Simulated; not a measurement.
## Response of HfPt to small distortions

```yaml
crystal:
  lattice:
    - [3.23000, 0.00000, 0.00000]
    - [0.00000, 3.23000, 0.00000]
    - [0.00000, 0.00000, 3.23000]
  atoms:
    - { symbol: Hf, position: [0.00000, 0.00000, 0.00000] }
    - { symbol: Pt, position: [0.50000, 0.50000, 0.50000] }
```

Atom numbers follow the list: Hf1, Pt2.

The cell comes from COD entry 1522741, which wasn't checked; take it as a given geometry.

No spin–orbit coupling, which matters for the heavy atoms here.

These are results of an electronic-structure code, DFT, PBE, all-electron LAPW, scalar-relativistic, not measurements.

Settings: a Γ-centred 11×11×11 k mesh, Fermi–Dirac smearing of 0.03 eV, basis error target 1 meV/atom, no spin polarisation.

The unchanged cell is at 21.2 GPa, so energy changes include a term −P ΔV where the volume moves.

In a metal, stresses and small energies carry noise from the k mesh.

x, y and z are the Cartesian axes of the cell as listed; fractional coordinates follow a strain, and an engineering shear is twice the off-diagonal strain component.

(1) One change gave: energy change -99 meV/atom; stress change (xx, yy, zz, yz, xz, xy) -18.38, -18.38, -17.16, 0.00, 0.00, 0.00 GPa, compression positive. Which change was it?
A. z strained by -4 % at fixed volume
B. x and y strained by +4 %, z held
C. atom 1 (Hf) moved by (0.0000, 0.0000, 0.1200) Å

Answers

(1) B. For z strained by -4 % at fixed volume: energy change under 1 meV/atom; stress change (xx, yy, zz, yz, xz, xy) -0.32, -0.32, -0.80, 0.00, 0.00, 0.00 GPa, compression positive. For atom 1 (Hf) moved by (0.0000, 0.0000, 0.1200) Å: energy change +23 meV/atom; stress change (xx, yy, zz, yz, xz, xy) 1.48, 1.48, 0.50, 0.00, 0.00, 0.00 GPa, compression positive; change of the force on Hf1 (0.000, 0.000, -0.751) eV/Å.

Timing: 4 timed runs behind this (inputs of 2 atoms) took 25 s to 2.5 min of wall time each, on one thread of Intel Xeon 6975P-C (Granite Rapids), where recorded. Some hosts were shared, so the times are rough. The program was a development build.
